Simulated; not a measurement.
# In2Au (P1): convergence with wavefunction cutoff

Aim: find how far wavefunction cutoff must go before the results for In2Au settle, at PBE. This setting moves, with any that are tied to it; all else stays.

Everything below comes from runs of the program. Logs are shortened: lines on timing, memory, paths and dates and some standing lists are left out, and cuts for length are marked.

### 1 The cell of the first run

The typed cell holds 3 atoms: a = 4.598 Å, b = 4.598 Å, c = 4.598 Å, α = 60.00°, β = 60.00°, γ = 60.00°.

The cell isn't the ideal one: atoms moved at random, drawn with an rms of 0.05 Å.

### 2 With wavefunction cutoff 200 eV

Contents of input.yaml:

```yaml
crystal:
  lattice:
    - [0.0, 3.251, 3.251]
    - [3.251, 0.0, 3.251]
    - [3.251, 3.251, 0.0]
  atoms:
    - { symbol: Au, position: [0.003891, 0.000907, 0.005231] }
    - { symbol: In, position: [0.745864, 0.766923, 0.742808] }
    - { symbol: In, position: [0.247291, 0.249602, 0.238435] }
hamiltonian:
  xc: pbe
  pseudopotentials: { kind: paw }
kpoints:
  mp_grid: { grid: [5, 5, 5] }
scf:
  occupations: { method: fermi_dirac, width: 0.05 }
output:
  forces: true
  stress: true
  eigenvalues: true
basis:
  ecutwfc: "200 eV"
```

Potentials or basis: built-in PAW.

Command:

```sh
> dft run input.yaml --threads 2 --pin off --max-ram 5632MiB --backend cpu --events-out ev --progress --plain --runs-dir out
```

Run time: 2.3 s. Hardware: 2 threads of Arm Neoverse V2, shared host; peak memory 0.34 GiB.

Results:

| Quantity | Value |
| --- | --- |
| Free energy | -24320.2478 eV |
| Pressure | 1.5 GPa |
| Largest force | 0.618 eV/Å |
| Band gap on the k mesh | none (metal or under the smearing width) |

### 3 With wavefunction cutoff 250 eV

input.yaml: that of step 2 with these lines changed.

```diff
@@ -21,2 +21,2 @@
 basis:
-  ecutwfc: "200 eV"
+  ecutwfc: "250 eV"
```

Potentials or basis: built-in PAW.

Command:

```sh
> dft run input.yaml --threads 2 --pin off --max-ram 5632MiB --backend cpu --events-out ev --progress --plain --runs-dir out
```

It took 2.5 s on 2 threads of Arm Neoverse V2, shared host; peak memory 0.35 GiB.

What came out:

```
Free energy            : -24342.4126 eV
Pressure               : 9.1 GPa
Largest force          : 0.509 eV/Å
Band gap on the k mesh : none (metal or under the smearing width)
```

### 4 With wavefunction cutoff 300 eV

input.yaml: that of step 3 with these lines changed.

```diff
@@ -21,2 +21,2 @@
 basis:
-  ecutwfc: "250 eV"
+  ecutwfc: "300 eV"
```

Command:

```sh
> dft run input.yaml --threads 2 --pin off --max-ram 5632MiB --backend cpu --events-out ev --progress --plain --runs-dir out
```

Run time: 3.2 s. Hardware: 2 threads of Arm Neoverse V2, shared host; peak memory 0.37 GiB.

Results:

```yaml
Free_energy: -24345.3651 eV
Pressure: 6.3 GPa
Largest_force: 0.572 eV/Å
Band_gap_on_the_k_mesh: none (metal or under the smearing width)
```

### 5 With wavefunction cutoff 350 eV

input.yaml: that of step 4 with these lines changed.

```diff
@@ -21,2 +21,2 @@
 basis:
-  ecutwfc: "300 eV"
+  ecutwfc: "350 eV"
```

Command:

```sh
> dft run input.yaml --threads 2 --pin off --max-ram 5632MiB --backend cpu --events-out ev --progress --plain --runs-dir out
```

It took 3.6 s on 2 threads of Arm Neoverse V2, shared host; peak memory 0.39 GiB.

Results:

```yaml
Free_energy: -24345.5992 eV
Pressure: 6.3 GPa
Largest_force: 0.553 eV/Å
Band_gap_on_the_k_mesh: none (metal or under the smearing width)
```

### 6 With wavefunction cutoff 400 eV

input.yaml: that of step 5 with these lines changed.

```diff
@@ -21,2 +21,2 @@
 basis:
-  ecutwfc: "350 eV"
+  ecutwfc: "400 eV"
```

Potentials or basis: built-in PAW.

Command:

```sh
> dft run input.yaml --threads 2 --pin off --max-ram 5632MiB --backend cpu --events-out ev --progress --plain --runs-dir out
```

Run time: 4.7 s. Hardware: 2 threads of Arm Neoverse V2, shared host; peak memory 0.41 GiB.

Results (log left out):

| Quantity | Value |
| --- | --- |
| Free energy | -24345.6078 eV |
| Pressure | 6.3 GPa |
| Largest force | 0.550 eV/Å |
| Band gap on the k mesh | none (metal or under the smearing width) |

### 7 With wavefunction cutoff 450 eV

input.yaml: that of step 6 with these lines changed.

```diff
@@ -21,2 +21,2 @@
 basis:
-  ecutwfc: "400 eV"
+  ecutwfc: "450 eV"
```

Command:

```sh
> dft run input.yaml --threads 2 --pin off --max-ram 5632MiB --backend cpu --events-out ev --progress --plain --runs-dir out
```

Run time: 5.4 s. Hardware: 2 threads of Arm Neoverse V2, shared host; peak memory 0.37 GiB.

Results (log left out):

```
Free energy            : -24345.6122 eV
Pressure               : 6.3 GPa
Largest force          : 0.550 eV/Å
Band gap on the k mesh : none (metal or under the smearing width)
```

### 8 With wavefunction cutoff 500 eV

input.yaml: that of step 7 with these lines changed.

```diff
@@ -21,2 +21,2 @@
 basis:
-  ecutwfc: "450 eV"
+  ecutwfc: "500 eV"
```

Command:

```sh
> dft run input.yaml --threads 2 --pin off --max-ram 5632MiB --backend cpu --events-out ev --progress --plain --runs-dir out
```

Run time: 6 s. Hardware: 2 threads of Arm Neoverse V2, shared host; peak memory 0.4 GiB.

It converged, with:

| Quantity | Value |
| --- | --- |
| Free energy | -24345.6140 eV |
| Pressure | 6.3 GPa |
| Largest force | 0.549 eV/Å |
| Band gap on the k mesh | none (metal or under the smearing width) |

### 9 With wavefunction cutoff 600 eV

input.yaml: that of step 8 with these lines changed.

```diff
@@ -21,2 +21,2 @@
 basis:
-  ecutwfc: "500 eV"
+  ecutwfc: "600 eV"
```

Potentials or basis: built-in PAW.

Command:

```sh
> dft run input.yaml --threads 2 --pin off --max-ram 5632MiB --backend cpu --events-out ev --progress --plain --runs-dir out
```

It took 7.2 s on 2 threads of Arm Neoverse V2, shared host; peak memory 0.44 GiB.

The run converged. Its results:

| Property | Result |
| --- | --- |
| Free energy | -24345.6146 eV |
| Pressure | 6.3 GPa |
| Largest force | 0.549 eV/Å |
| Band gap on the k mesh | none (metal or under the smearing width) |

### 10 With wavefunction cutoff 800 eV

input.yaml: that of step 9 with these lines changed.

```diff
@@ -21,2 +21,2 @@
 basis:
-  ecutwfc: "600 eV"
+  ecutwfc: "800 eV"
```

Potentials or basis: built-in PAW.

Command:

```sh
> dft run input.yaml --threads 2 --pin off --max-ram 5632MiB --backend cpu --events-out ev --progress --plain --runs-dir out
```

What it wrote:

```text
Warning: RAYON_NUM_THREADS=2 ignored (pool sized by the plan → 2); use --threads N
Engine: dft, aarch64-unknown-linux-gnu
Pseudopotentials: kind: paw
Pseudopotential: Au, paw, valence charge 19, recommended cutoff 420 eV (normal), Au.paw
Pseudopotential: In, paw, valence charge 13, recommended cutoff 420 eV (normal), In.paw
Functional definition: PBE
  parameter kappa = 0.804
  parameter beta = 0.06672455060314922
  exchange = pbe_x(kappa = kappa, mu = beta*pi^2/3)
  correlation = pbe_c(beta = beta)
Crystal: 3 atoms, lattice volume = 68.720 Å³
Basis set: ecut = 800 eV, 3527 PW (Γ), exchange–correlation on 90×90×90 points (8 copies of the dense FFT grid, shifted against one another)
Bands: 27, of which v1, the nominal top of the filled ones, is band 23 counted from 1 (22 counted from 0)
Symmetry: 1 space group operations
Space group: P1 (ITA 1), of the structure as read, at distance tolerance 4.1e-5 Å
k-points: 63 of 125 (time reversal used)
Non-local potential: Au, projectors of the file, l = 0: 3, l = 1: 2, l = 2: 2, l = 3: 1
Non-local potential: In, projectors of the file, l = 0: 2, l = 1: 2, l = 2: 2, l = 3: 2
PAW form: soft (Blöchl's): semilocal exchange-correlation on the pseudo side does not see the compensation charge
PAW one-centre angular grid: Au, 590 points (default); XC on 64 Gauss nodes
PAW one-centre angular grid: In, 590 points (default); XC on 64 Gauss nodes
Initial density: superposition of atomic densities (neutral atoms: chi_scale 0, normalization atom), corrected by the library's trained network
Initial wavefunctions: pseudopotential atomic-orbital guess
Functional: x = pbe(κ = 0.804, μ = 0.2195149727645171), c = pbe(β = 0.06672455060314922)
SCF iter   1: F=—  HF=-24345.614448 eV  |F-HF|=—  |Δ(HF+E_count)|=         —  Δρ=1.78e-3  dr2=1.63e-3  ethr=1.77e-3  ⟨swp⟩=6.3  Hψ=7227  notcnv=0
preconditioner: auto → LDOS  [metal: Δε(μ)=0.044 eV  Ē_g=13.975 eV  σ=0.050 eV  W_gap=0.21  n_scr=14 (ndim 8)  ℏωp=27.2 eV  f_vac=0.044  D(μ)=2.08/eV (n_scr^D=14)  β→1.0]
SCF iter   2: F=—  HF=-24345.615078 eV  |F-HF|=—  |Δ(HF+E_count)|=   6.30e-4  Δρ=8.99e-4  dr2=5.37e-4  ethr=3.63e-6  ⟨swp⟩=2.3  Hψ=3820  notcnv=0  defer=2
SCF iter   3: F=—  HF=-24345.614970 eV  |F-HF|=—  |Δ(HF+E_count)|=   1.08e-4  Δρ=3.75e-4  dr2=8.84e-5  ethr=1.19e-6  ⟨swp⟩=2.0  Hψ=3048  notcnv=0  defer=2
SCF iter   4: F=—  HF=-24345.614955 eV  |F-HF|=—  |Δ(HF+E_count)|=   1.43e-5  Δρ=1.09e-4  dr2=8.63e-6  ethr=1.97e-7  ⟨swp⟩=2.9  Hψ=3295  notcnv=0  defer=2
SCF iter   5: F=—  HF=-24345.614953 eV  |F-HF|=—  |Δ(HF+E_count)|=   2.75e-6  Δρ=3.41e-5  dr2=6.18e-7  ethr=1.92e-8  ⟨swp⟩=2.0  Hψ=2832  notcnv=0  defer=2
SCF iter   6: F=-24345.614952 eV  HF=-24345.614952 eV  |F-HF|=1.02e-9  |Δ(HF+E_count)|=   1.34e-7  Δρ=4.09e-6  dr2=9.73e-9  ethr=2.22e-10  ⟨swp⟩=6.5  Hψ=7760  notcnv=0
SCF 1 converged in 6 iterations: F = -24345.614952 eV  dr2 = 9.73e-9
SCF converged after 6 iterations
Free energy (F): -24345.614952 eV
Harris-Foulkes:  -24345.614952 eV  (|F-HF|=1.02e-9)
Internal energy: -24345.599007 eV  (E = F + TS)
E sigma→0 (E₀):  -24345.606980 eV
Entropy (-TS):   -0.015945 eV (-5.315 meV/atom)
Fermi energy:    13.036867 eV
--- Per-component energies (eV) ---
  E_band       = -348.787010
  E_kinetic    = 1092.504612
  E_local      = -4667.797676  (includes V_loc(G=0)·N_el)
  E_nonlocal   = 804.706320
  E_hartree    = 1932.001578
  E_xc         = -661.074958
  E_vxc        = -477.119427  (∫ρ·V_xc dr)
  E_paw        = -18014.231005  (= ΣΔE_a)
  E_vpaw       = -965.084198  (= ΣTr[D̂ρ^β])
  E_aug_tail   = -0.000036  (compensation charges beyond the density's cutoff)
  E_ewald      = -4831.707844
  E_smearing   = -0.015945  (= −TS)
  E_closure    = 0.000000  (closes the sum)
  Σ components = -24345.614952   (vs F -24345.614952, Δ=0.00e0)
--- Forces (eV/Å), atoms counted from 1 ---
  atom   1  Au    -0.21139256    -0.50185396    -0.06983209
  atom   2  In    -0.14207035     0.20415130    -0.17056618
  atom   3  In     0.35344565     0.29766749     0.24038755
  max |Σ_I F_I| component: 3.52e-5 eV/Å
--- Stress (GPa, compression-positive) ---
        6.345179       0.745162       0.107711
        0.745162       6.144460       0.885670
        0.107711       0.885670       6.358609
  P = ⅓ Tr σ = 6.2827 GPa (62.827 kbar)
--- Band table (eV; the first three rows and the last of 63) ---
  k-point 0: bands = ["-93.4566", "-44.8973", "-44.8757", "-44.8594", "-1.9322", "-1.9285", "-1.7794", "-1.7763", "-1.7742", "-1.5004", "-1.4971", "-1.4959", "-1.2959", "-1.2944", "2.9740", "7.2855", "7.3327", "7.3681", "8.1840", "8.1866", "13.3468", "16.0447", "16.0575", "16.1183", "16.6233", "16.8103", "16.9224"]
  k-point 1: bands = ["-93.4566", "-44.8973", "-44.8757", "-44.8594", "-1.8746", "-1.8708", "-1.7724", "-1.7502", "-1.7463", "-1.5236", "-1.5216", "-1.5121", "-1.3604", "-1.3573", "3.4460", "7.0542", "7.4195", "7.4636", "8.1430", "8.1524", "11.8300", "14.3683", "14.8418", "15.0212", "16.8383", "17.1427", "17.2679"]
  k-point 2: bands = ["-93.4565", "-44.8973", "-44.8758", "-44.8595", "-1.7356", "-1.7240", "-1.7114", "-1.6783", "-1.6713", "-1.5943", "-1.5891", "-1.5812", "-1.5222", "-1.5087", "4.6358", "6.6567", "7.5697", "7.5810", "8.1457", "8.1836", "8.8986", "13.8503", "14.1666", "14.6934", "15.9719", "16.5629", "16.8790"]
  k-point 62: bands = ["-93.4565", "-44.8974", "-44.8758", "-44.8595", "-1.7559", "-1.7314", "-1.7084", "-1.6856", "-1.6598", "-1.5998", "-1.5923", "-1.5643", "-1.5288", "-1.4987", "5.4357", "6.5674", "7.6176", "7.7436", "8.0945", "8.1265", "8.5675", "10.8826", "13.0758", "14.8345", "17.1962", "17.8529", "19.3040"]
```

Run time: 9.5 s. Hardware: 2 threads of Arm Neoverse V2, shared host; peak memory 0.54 GiB.

Results:

```
Free energy            : -24345.6150 eV
Pressure               : 6.3 GPa
Largest force          : 0.549 eV/Å
Band gap on the k mesh : none (metal or under the smearing width)
```

### 11 The series at a glance

| wavefunction cutoff | energy less the tightest run, at zero smearing (meV/atom) | pressure (GPa) | largest force (eV/Å) | SCF cycles | CPU time (s) | peak memory (GiB) |
| --- | --- | --- | --- | --- | --- | --- |
| 200 eV | 8455.56 | 1.51 | 0.618 | 8 | 4.5 | 0.34 |
| 250 eV | 1067.22 | 9.07 | 0.509 | 7 | 4.8 | 0.35 |
| 300 eV | 83.28 | 6.30 | 0.572 | 6 | 6.2 | 0.37 |
| 350 eV | 5.23 | 6.35 | 0.553 | 6 | 7 | 0.39 |
| 400 eV | 2.39 | 6.31 | 0.550 | 6 | 9.2 | 0.41 |
| 450 eV | 0.93 | 6.29 | 0.550 | 6 | 11 | 0.37 |
| 500 eV | 0.33 | 6.29 | 0.549 | 6 | 12 | 0.4 |
| 600 eV | 0.12 | 6.28 | 0.549 | 6 | 14 | 0.44 |
| 800 eV | 0.00 | 6.28 | 0.549 | 6 | 19 | 0.54 |

Against the tightest run, the energy stays within 1 meV/atom from 450 eV on; the pressure stays within 0.1 GPa from 300 eV on; the largest force stays within 0.005 eV/Å from 350 eV on. The tightest run that finished is the yardstick and may itself not be fully converged.
